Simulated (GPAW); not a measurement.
# NbC (Niobocarbide) (Fm-3m) in GPAW: further runs

Aim: see how the results for NbC (Niobocarbide) move with the level of theory and the settings. Levels: HSE06, PBE0. Tasks: single point.

Everything below comes from runs of GPAW 26.7.0. Logs are shortened: lines on timing, memory, paths and dates and some standing lists are left out, and cuts for length are marked. The log counts tension as positive stress, the text compression.

## Step 1: Starting point

The structure is cubic, space group Fm-3m (No. 225). Conventional cell: a = 4.469 Å, b = 4.469 Å, c = 4.469 Å, α = 90.00°, β = 90.00°, γ = 90.00°. Around Nb (site symmetry m-3m) lie 6 C at 2.23 Å. Around C (site symmetry m-3m) lie 6 Nb at 2.23 Å.

## Step 2: Single point, HSE06

File run.py:

```python
from ase.dft.bandgap import bandgap
from ase.io import write
from ase.spacegroup import crystal
from ase.parallel import parprint
from gpaw import GPAW, PW

# Nb 4a
# C 4b
atoms = crystal(['Nb', 'C'],
                basis=[[0.0, 0.0, 0.0],
                       [0.5, 0.0, 0.0]],
                spacegroup=225, setting=1,  # Fm-3m
                cellpar=[4.4691, 4.4691, 4.4691, 90.0, 90.0, 90.0],
                primitive_cell=True)

calc = GPAW(mode=PW(600),
            xc='HSE06',
            kpts={'size': (4, 4, 4), 'gamma': True},
            occupations={'name': 'fermi-dirac', 'width': 0.05},
            nbands=15,
            convergence={'density': 1e-05, 'energy': 1e-05},
            maxiter=60,
            txt='gpaw.txt')
atoms.calc = calc
energy = atoms.get_potential_energy()
forces = atoms.get_forces()
calc.write('gs.gpw')
write('result.traj', atoms)
parprint(f'Energy: {energy:.6f} eV')
parprint('Forces (eV/A):')
parprint(forces.round(4))
parprint('Fermi level:', round(calc.get_fermi_level(), 4), 'eV')
parprint(f'Gap: {bandgap(calc)[0]:.4f} eV, direct: {bandgap(calc, direct=True)[0]:.4f} eV')
```

Potentials or basis: GPAW PAW data sets (gpaw-data 1.2.1), pw.

On the command line:

```sh
OMP_NUM_THREADS=1 mpirun -n 4 gpaw python run.py
```

gpaw.txt:

```text
__  _  _
 | _ |_)|_||  |
 |__||  | ||/\| - 26.7.0

Input parameters:
  mode=PW(ecut=600.0),
  convergence={'density': 1e-05, 'energy': 1e-05},
  kpts=MonkhorstPack(size=(4, 4, 4), gamma=True),
  maxiter=60,
  nbands=15,
  occupations=Occupations(name='fermi-dirac', width=0.05),
  xc=XC(name='HSE06')

Diagonalizing LCAO Hamiltonian
Converting LCAO to pw mode

              C

       Nb

Atoms  # Å, Bohr magnetons
|   | symbol |        x |        y |        z |    initial magnetic moments |
|---|--------|----------|----------|----------|-----------------------------|
| 0 |     Nb | 0.000000 | 0.000000 | 0.000000 | ( 0.0000,  0.0000,  0.0000) |
| 1 |      C | 2.234550 | 2.234550 | 2.234550 | ( 0.0000,  0.0000,  0.0000) |

Unit cell  # Å
| periodic |        x |        y |        z |  lengths |    angles |
|----------|----------|----------|----------|----------|-----------|
|      yes | 0.000000 | 2.234550 | 2.234550 | 3.160131 | 60.000000 |
|      yes | 2.234550 | 0.000000 | 2.234550 | 3.160131 | 60.000000 |
|      yes | 2.234550 | 2.234550 | 0.000000 | 3.160131 | 60.000000 |

Number of symmetries: 48
Symmetry operations  # r_c * U_cc + t_c -> r_c
|    | kind |            matrix            |
|----|------|------------------------------|
|  0 |  σ   |  1, 0, 0,  1, 0,-1,  1,-1, 0 |
|  1 |  C2  |  1, 0, 0,  1,-1, 0,  1, 0,-1 |
|  2 |  E   |  1, 0, 0,  0, 1, 0,  0, 0, 1 |
|  3 |  σ   |  1, 0, 0,  0, 0, 1,  0, 1, 0 |
|  4 |  C4  |  1, 0,-1,  1, 0, 0,  1,-1, 0 |
|  5 |  S6  |  1, 0,-1,  1,-1, 0,  1, 0, 0 |
|  6 |  σ   |  1, 0,-1,  0, 1,-1,  0, 0,-1 |
|  7 |  C3  |  1, 0,-1,  0, 0,-1,  0, 1,-1 |
|  8 |  S6  |  1,-1, 0,  1, 0, 0,  1, 0,-1 |
|  9 |  C4  |  1,-1, 0,  1, 0,-1,  1, 0, 0 |
| 10 |  C3  |  1,-1, 0,  0,-1, 1,  0,-1, 0 |
| 11 |  σ   |  1,-1, 0,  0,-1, 0,  0,-1, 1 |
| 12 |  σ   |  0, 1, 0,  1, 0, 0,  0, 0, 1 |
| 13 |  C4  |  0, 1, 0,  0, 1,-1, -1, 1, 0 |
| 14 |  C3  |  0, 1, 0,  0, 0, 1,  1, 0, 0 |
| 15 |  S6  |  0, 1, 0, -1, 1, 0,  0, 1,-1 |
| 16 |  C2  |  0, 1,-1,  1, 0,-1,  0, 0,-1 |
| 17 |  σ   |  0, 1,-1,  0, 1, 0, -1, 1, 0 |
| 18 |  S4  |  0, 1,-1,  0, 0,-1,  1, 0,-1 |
| 19 |  C4  |  0, 1,-1, -1, 1, 0,  0, 1, 0 |
| 20 |  C3  |  0, 0, 1,  1, 0, 0,  0, 1, 0 |
| 21 |  σ   |  0, 0, 1,  0, 1, 0,  1, 0, 0 |
| 22 |  S6  |  0, 0, 1,  0,-1, 1, -1, 0, 1 |
| 23 |  C4  |  0, 0, 1, -1, 0, 1,  0,-1, 1 |
| 24 |  S4  |  0, 0,-1,  1, 0,-1,  0, 1,-1 |
| 25 |  C3  |  0, 0,-1,  0, 1,-1,  1, 0,-1 |
| 26 |  C2  |  0, 0,-1,  0,-1, 0, -1, 0, 0 |
| 27 |  S6  |  0, 0,-1, -1, 0, 0,  0,-1, 0 |
| 28 |  S4  |  0,-1, 1,  1,-1, 0,  0,-1, 0 |
| 29 |  C4  |  0,-1, 1,  0, 0, 1, -1, 0, 1 |
| 30 |  C2  |  0,-1, 1,  0,-1, 0,  1,-1, 0 |
| 31 |  σ   |  0,-1, 1, -1, 0, 1,  0, 0, 1 |
| 32 |  C3  |  0,-1, 0,  1,-1, 0,  0,-1, 1 |
| 33 |  S6  |  0,-1, 0,  0, 0,-1, -1, 0, 0 |
| 34 |  S4  |  0,-1, 0,  0,-1, 1,  1,-1, 0 |
| 35 |  C2  |  0,-1, 0, -1, 0, 0,  0, 0,-1 |
| 36 |  C2  | -1, 1, 0,  0, 1, 0,  0, 1,-1 |
| 37 |  S6  | -1, 1, 0,  0, 1,-1,  0, 1, 0 |
| 38 |  S4  | -1, 1, 0, -1, 0, 1, -1, 0, 0 |
| 39 |  C3  | -1, 1, 0, -1, 0, 0, -1, 0, 1 |
| 40 |  S6  | -1, 0, 1,  0, 0, 1,  0,-1, 1 |
| 41 |  C2  | -1, 0, 1,  0,-1, 1,  0, 0, 1 |
| 42 |  C3  | -1, 0, 1, -1, 1, 0, -1, 0, 0 |
| 43 |  S4  | -1, 0, 1, -1, 0, 0, -1, 1, 0 |
| 44 |  C2  | -1, 0, 0,  0, 0,-1,  0,-1, 0 |
| 45 |  i   | -1, 0, 0,  0,-1, 0,  0, 0,-1 |
| 46 |  σ   | -1, 0, 0, -1, 1, 0, -1, 0, 1 |
| 47 |  C2  | -1, 0, 0, -1, 0, 1, -1, 1, 0 |

BZ-sampling:
  Number of BZ points: 64
  Number of IBZ points: 8

  Monkhorst-Pack size: [4, 4, 4]
  Monkhorst-Pack shift: [0.125, 0.125, 0.125]

K-points  # in reciprocal-cell coordinates
|   |                                coordinates |     weight |
|---|--------------------------------------------|------------|
| 0 | (  0.00000000,   0.00000000,   0.00000000) | 0.01562500 |
| 1 | (  0.25000000,   0.25000000,   0.00000000) | 0.09375000 |
| 2 | (  0.25000000,   0.25000000,   0.25000000) | 0.12500000 |
| 3 | (  0.50000000,   0.25000000,  -0.25000000) | 0.09375000 |
| 4 | (  0.50000000,   0.25000000,   0.25000000) | 0.18750000 |
| 5 | (  0.50000000,   0.50000000,   0.00000000) | 0.04687500 |
| 6 | (  0.50000000,   0.50000000,   0.25000000) | 0.37500000 |
| 7 | (  0.50000000,   0.50000000,   0.50000000) | 0.06250000 |

Plane wave coefficients: 754
Cutoff: 600.0 eV

Spin-components: 1 (collinear spins)
Bands:           15
Projectors:      11
Spin-degeneracy: 2
Datatype:        complex128

Parallelization:
  kpt:    4
  domain: 1
  band:   1

Density:
  Valence electrons: 17.0
  Components: 1
  Grid points: [18 18 18]
  Charge: 0.0  # |e|

Potential:
  Grid points: [18 18 18]

species:
  Nb:
    name:    Niobium
    Z:       41.0
    valence: 13
    core:    28
    charge:  0.0  # [|e|]
    compensation charges:
      type: gauss
      rc: 0.40  # [Å]
      lmax: 2
    cutoffs:
      filter: 2.35  # [Å]
      core: 1.51  # [Å]
    projectors
    | kind |    occ | energy [eV] | rcut [Å] |
    |------|--------|-------------|----------|
    |   4s |  2.000 |     -58.361 |    1.323 |
    |   5s |  1.000 |      -3.980 |    1.323 |
    |   4p |  6.000 |     -34.526 |    1.323 |
    |   5p |  0.000 |      -1.111 |    1.323 |
    |   4d |  4.000 |      -3.041 |    1.244 |
    |    d |        |      24.171 |    1.244 |

    Using partial waves for Nb as LCAO basis

  C:
    name:    Carbon
    Z:       6.0
    valence: 4
    core:    2
    charge:  0.0  # [|e|]
    compensation charges:
      type: gauss
      rc: 0.20  # [Å]
      lmax: 2
    cutoffs:
      filter: 1.14  # [Å]
      core: 1.14  # [Å]
    projectors
    | kind |    occ | energy [eV] | rcut [Å] |
    |------|--------|-------------|----------|
    |   2s |  2.000 |     -13.751 |    0.635 |
    |   2p |  2.000 |      -5.284 |    0.635 |
    |    s |        |      13.461 |    0.635 |
    |    p |        |      21.927 |    0.635 |
    |    d |        |       0.000 |    0.635 |

    Using partial waves for C as LCAO basis

Reference energy: -104933.775905  # eV

eigensolver:
  PPCG
  Converge bands: occupied
  niter=2

density mixing:
  MSR1-Mixer
  Pratt-step length: 0.05
  Maximum mixing coefficient: 0.75
  Old densities: 10
  SVD Regularization: 0.005
  Good broyden scale: 1.0
  Trust region scale: 1.0
  Backstep threshold: 4.0
  History deletion threshold: 6.0
  Fourier metric: weight=20.0, sigma=0.015

occupation numbers:
  Fermi-Dirac:
    width: 0.0500  # eV

poisson solver:
  ecut: 4800.0  # eV

xc functional:
  name: HYB_GGA_XC_HSE06 with 2 nearest neighbor stencil

convergence criteria:
- Maximum integral of absolute [dens]ity change: 1e-05 electrons / valence electron
- Maximum [total energy] change in last 3 cyles: 1e-05 eV / valence electron
- Maximum integral of absolute [eigenst]ate change: 4e-08 eV^2 / valence electron
maximum number of iterations: 60

IBZ(<points: 8, symmetries: 48>)
Occupied bands: 11
SCF iterations
|iter     | |      energy | eigst |  dens |
|---------|-|-------------|-------|-------|
|iter:   1| | -849.659528 | +0.20 |       |
|iter:   2| |  -37.735673 | -0.63 | -0.69 |
|iter:   3| |  -36.670212 | +0.07 | -0.73 |
|iter:   4| |  -34.245915 | -0.98 | -0.86 |
|iter:   5| |  -34.049448 | -1.09 | -1.30 |
|iter:   6| |  -34.091297 | -2.52 | -1.51 |
|iter:   7| |  -34.065743 | -2.47 | -1.80 |
|iter:   8| |  -34.068419 | -3.90 | -2.36 |
|iter:   9| |  -34.068295 | -4.14 | -2.80 |
|iter:  10| |  -34.068231 | -5.69 | -3.12 |
|iter:  11| |  -34.068210c| -5.67 | -3.46 |
|iter:  12| |  -34.068209c| -6.72 | -4.21 |
|iter:  13| |  -34.068207c| -7.48c| -3.94 |
|iter:  14| |  -34.068209c| -6.86 | -4.08 |
|iter:  15| |  -34.068210c| -6.95 | -4.71 |
|iter:  16| |  -34.068210c| -6.66 | -4.87 |
|iter:  17| |  -34.068212c| -6.05 | -5.42c|
|iter:  18| |  -34.068210c| -6.10 | -5.56c|
|iter:  19| |  -34.068210c| -7.07 | -5.72c|
|iter:  20| |  -34.068210c| -7.55c| -6.31c|

Converged in 20 steps
Energy contributions relative to reference atoms: (reference = -104933.775905)

Energy contributions:
  Kinetic:          -0.260455
  Coulomb:          -5.950630
  Zero:             -0.133301
  External:          0.000000
  Xc:              796.478700
  Entropy:          -0.017585
  Spinorbit:         0.000000
  Hybrid_Xc_Cc:      -762.650048
  Hybrid_Xc_Vc:       -16.363571
  Hybrid_Xc_Vv:       -45.180113
  ----------------------------
  Free energy:     -34.077002
  Extrapolated:    -34.068210

dipole moment: (-16.445273, -16.445273, -16.445273)  # |e|*Ang

Fermi level: 13.162
Eigenvalues  # (at kpt = [0.000, 0.000, 0.000])
| band index |      eig [eV] | occ [0-2] |
|------------|---------------|-----------|
|          0 |       -46.623 |     2.000 |
|        ... |               |           |
|          3 |       -20.871 |     2.000 |
|          4 |        -1.917 |     2.000 |
|          5 |        12.010 |     2.000 |
|          6 |        12.010 |     2.000 |
|          7 |        12.010 |     2.000 |
|          8 |        13.040 |     1.841 |
|          9 |        13.040 |     1.841 |
|         10 |        13.040 |     1.841 |
|         11 |        13.944 |     0.000 |
|         12 |        13.944 |     0.000 |
|         13 |        21.874 |     0.000 |
|         14 |        24.032 |     0.000 |

No gap
No difference between direct/indirect transitions

Forces  # eV/Ang
|       x |        y |        z |
|---------|----------|----------|
| 0.00000 |  0.00000 |  0.00000 |  # Nb   0
| 0.00000 | -0.00000 | -0.00000 |  # C    1

# Writing to gs.gpw (mode='')
```

Run time: 8.6 min. Hardware: 4 MPI ranks of Arm Neoverse V2, shared host; peak memory 0.19 GiB.

Results:

```
Free energy            : -34.0770 eV
Band gap on the k mesh : none (metal or under the smearing width)
```

Caveat: the k mesh is coarse (spacing up to 0.61 Å⁻¹), so the values aren't converged, least of all with exact exchange; exact exchange converges slowly with the k mesh, and this mesh is small; the PAW data sets were made with another functional, which shifts forces and pressure a little.

## Step 3: Single point, PBE0

Changes to run.py since step 2:

```diff
@@ -16,3 +16,3 @@
 calc = GPAW(mode=PW(600),
-            xc='HSE06',
+            xc='PBE0',
             kpts={'size': (4, 4, 4), 'gamma': True},
```

Potentials or basis: GPAW PAW data sets (gpaw-data 1.2.1), pw.

On the command line:

```sh
OMP_NUM_THREADS=1 mpirun -n 4 gpaw python run.py
```

gpaw.txt:

```text
__  _  _
 | _ |_)|_||  |
 |__||  | ||/\| - 26.7.0

Input parameters:
  mode=PW(ecut=600.0),
  convergence={'density': 1e-05, 'energy': 1e-05},
  kpts=MonkhorstPack(size=(4, 4, 4), gamma=True),
  maxiter=60,
  nbands=15,
  occupations=Occupations(name='fermi-dirac', width=0.05),
  xc=XC(name='PBE0')

Diagonalizing LCAO Hamiltonian
Converting LCAO to pw mode

              C

       Nb

Atoms  # Å, Bohr magnetons
|   | symbol |        x |        y |        z |    initial magnetic moments |
|---|--------|----------|----------|----------|-----------------------------|
| 0 |     Nb | 0.000000 | 0.000000 | 0.000000 | ( 0.0000,  0.0000,  0.0000) |
| 1 |      C | 2.234550 | 2.234550 | 2.234550 | ( 0.0000,  0.0000,  0.0000) |

Unit cell  # Å
| periodic |        x |        y |        z |  lengths |    angles |
|----------|----------|----------|----------|----------|-----------|
|      yes | 0.000000 | 2.234550 | 2.234550 | 3.160131 | 60.000000 |
|      yes | 2.234550 | 0.000000 | 2.234550 | 3.160131 | 60.000000 |
|      yes | 2.234550 | 2.234550 | 0.000000 | 3.160131 | 60.000000 |

Number of symmetries: 48
Symmetry operations  # r_c * U_cc + t_c -> r_c
|    | kind |            matrix            |
|----|------|------------------------------|
|  0 |  σ   |  1, 0, 0,  1, 0,-1,  1,-1, 0 |
|  1 |  C2  |  1, 0, 0,  1,-1, 0,  1, 0,-1 |
|  2 |  E   |  1, 0, 0,  0, 1, 0,  0, 0, 1 |
|  3 |  σ   |  1, 0, 0,  0, 0, 1,  0, 1, 0 |
|  4 |  C4  |  1, 0,-1,  1, 0, 0,  1,-1, 0 |
|  5 |  S6  |  1, 0,-1,  1,-1, 0,  1, 0, 0 |
|  6 |  σ   |  1, 0,-1,  0, 1,-1,  0, 0,-1 |
|  7 |  C3  |  1, 0,-1,  0, 0,-1,  0, 1,-1 |
|  8 |  S6  |  1,-1, 0,  1, 0, 0,  1, 0,-1 |
|  9 |  C4  |  1,-1, 0,  1, 0,-1,  1, 0, 0 |
| 10 |  C3  |  1,-1, 0,  0,-1, 1,  0,-1, 0 |
| 11 |  σ   |  1,-1, 0,  0,-1, 0,  0,-1, 1 |
| 12 |  σ   |  0, 1, 0,  1, 0, 0,  0, 0, 1 |
| 13 |  C4  |  0, 1, 0,  0, 1,-1, -1, 1, 0 |
| 14 |  C3  |  0, 1, 0,  0, 0, 1,  1, 0, 0 |
| 15 |  S6  |  0, 1, 0, -1, 1, 0,  0, 1,-1 |
| 16 |  C2  |  0, 1,-1,  1, 0,-1,  0, 0,-1 |
| 17 |  σ   |  0, 1,-1,  0, 1, 0, -1, 1, 0 |
| 18 |  S4  |  0, 1,-1,  0, 0,-1,  1, 0,-1 |
| 19 |  C4  |  0, 1,-1, -1, 1, 0,  0, 1, 0 |
| 20 |  C3  |  0, 0, 1,  1, 0, 0,  0, 1, 0 |
| 21 |  σ   |  0, 0, 1,  0, 1, 0,  1, 0, 0 |
| 22 |  S6  |  0, 0, 1,  0,-1, 1, -1, 0, 1 |
| 23 |  C4  |  0, 0, 1, -1, 0, 1,  0,-1, 1 |
| 24 |  S4  |  0, 0,-1,  1, 0,-1,  0, 1,-1 |
| 25 |  C3  |  0, 0,-1,  0, 1,-1,  1, 0,-1 |
| 26 |  C2  |  0, 0,-1,  0,-1, 0, -1, 0, 0 |
| 27 |  S6  |  0, 0,-1, -1, 0, 0,  0,-1, 0 |
| 28 |  S4  |  0,-1, 1,  1,-1, 0,  0,-1, 0 |
| 29 |  C4  |  0,-1, 1,  0, 0, 1, -1, 0, 1 |
| 30 |  C2  |  0,-1, 1,  0,-1, 0,  1,-1, 0 |
[... 119 lines left out ...]
  Pratt-step length: 0.05
  Maximum mixing coefficient: 0.75
  Old densities: 10
  SVD Regularization: 0.005
  Good broyden scale: 1.0
  Trust region scale: 1.0
  Backstep threshold: 4.0
  History deletion threshold: 6.0
  Fourier metric: weight=20.0, sigma=0.015

occupation numbers:
  Fermi-Dirac:
    width: 0.0500  # eV

poisson solver:
  ecut: 4800.0  # eV

xc functional:
  name: HYB_GGA_XC_PBEH with 2 nearest neighbor stencil

convergence criteria:
- Maximum integral of absolute [dens]ity change: 1e-05 electrons / valence electron
- Maximum [total energy] change in last 3 cyles: 1e-05 eV / valence electron
- Maximum integral of absolute [eigenst]ate change: 4e-08 eV^2 / valence electron
maximum number of iterations: 60

IBZ(<points: 8, symmetries: 48>)
Occupied bands: 11
SCF iterations
|iter     | |      energy | eigst |  dens |
|---------|-|-------------|-------|-------|
|iter:   1| | -856.601121 | +0.20 |       |
|iter:   2| |  -26.012038 | -0.60 | -0.69 |
|iter:   3| |  -24.319315 | +0.05 | -0.73 |
|iter:   4| |  -22.881890 | -1.16 | -0.92 |
|iter:   5| |  -22.379310 | -0.98 | -1.26 |
|iter:   6| |  -22.469932 | -2.78 | -1.57 |
|iter:   7| |  -22.423098 | -2.21 | -1.71 |
|iter:   8| |  -22.427795 | -3.82 | -2.32 |
|iter:   9| |  -22.427785 | -4.14 | -2.81 |
|iter:  10| |  -22.427710c| -5.59 | -3.10 |
|iter:  11| |  -22.427709c| -5.66 | -3.49 |
|iter:  12| |  -22.427714c| -7.25 | -4.11 |
|iter:  13| |  -22.427714c| -8.23c| -4.00 |
|iter:  14| |  -22.427713c| -8.21c| -4.07 |
|iter:  15| |  -22.427713c| -6.99 | -4.17 |
|iter:  16| |  -22.427713c| -8.77c| -4.58 |
|iter:  17| |  -22.427713c| -8.53c| -4.68 |
|iter:  18| |  -22.427713c| -9.01c| -5.19c|

Converged in 18 steps
Energy contributions relative to reference atoms: (reference = -104933.775905)

Energy contributions:
  Kinetic:           0.444931
  Coulomb:          -6.680990
  Zero:             -0.130697
  External:          0.000000
  Xc:              815.079187
  Entropy:          -0.006502
  Spinorbit:         0.000000
  Hybrid_Xc_Cc:      -762.650048
  Hybrid_Xc_Vc:       -16.370895
  Hybrid_Xc_Vv:       -52.115951
  ----------------------------
  Free energy:     -22.430964
  Extrapolated:    -22.427713

dipole moment: (-16.435887, -16.435887, -16.435887)  # |e|*Ang

Fermi level: 12.904
Eigenvalues  # (at kpt = [0.000, 0.000, 0.000])
| band index |      eig [eV] | occ [0-2] |
|------------|---------------|-----------|
|          0 |       -47.022 |     2.000 |
|          1 |       -21.285 |     2.000 |
|          2 |       -21.285 |     2.000 |
|          3 |       -21.285 |     2.000 |
|          4 |        -2.452 |     2.000 |
|          5 |        11.712 |     2.000 |
|          6 |        11.712 |     2.000 |
|          7 |        11.712 |     2.000 |
|          8 |        13.364 |     0.000 |
|          9 |        13.364 |     0.000 |
|         10 |        13.364 |     0.000 |
|         11 |        14.250 |     0.000 |
|         12 |        14.250 |     0.000 |
|         13 |        22.162 |     0.000 |
|         14 |        24.356 |     0.000 |

No gap
No difference between direct/indirect transitions

Forces  # eV/Ang
|        x |        y |       z |
|----------|----------|---------|
| -0.00000 | -0.00000 | 0.00000 |  # Nb   0
|  0.00000 |  0.00000 | 0.00000 |  # C    1

# Writing to gs.gpw (mode='')
```

stdout:

```text
Energy: -22.427713 eV
Forces (eV/A):
[[-0. -0.  0.]
 [ 0.  0.  0.]]
Fermi level: 12.9044 eV
Gap: 0.0000 eV, direct: 0.0000 eV
```

It took 8 min on 4 MPI ranks of Arm Neoverse V2, shared host; peak memory 0.2 GiB.

What came out:

```yaml
Free_energy: -22.4310 eV
Band_gap_on_the_k_mesh: none (metal or under the smearing width)
```

Caveat: the k mesh is coarse (spacing up to 0.61 Å⁻¹), so the values aren't converged, least of all with exact exchange; exact exchange converges slowly with the k mesh, and this mesh is small; the PAW data sets were made with another functional, which shifts forces and pressure a little.
